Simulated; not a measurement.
## Run times of several calculations on GeS2

Cell: 18 atoms, space group Fdd2, a = 11.685 Å, b = 6.764 Å, c = 12.600 Å, α = 66.50°, β = 32.06°, γ = 81.44°.

All runs are DFT with the program on 1 thread of Arm Neoverse V2 (aarch64; 8 cores open to the job, memory cap 3.0 GiB, no GPU), a shared host.

(1) Rank the runs by wall time, shortest first.
A. relaxation of the ions, PBE, 420 eV, 5×5×5 k-points, smearing 0.02 eV
B. single point, PBE, 420 eV, 5×5×5 k-points, smearing 0.02 eV
C. single point at relaxed positions, r2SCAN, 500 eV, 5×5×5 k-points, smearing 0.02 eV

## Answers

(1) B (3 min, 1.2 GiB), C (6.5 min, 2.7 GiB), A (9.4 min, 1.4 GiB).
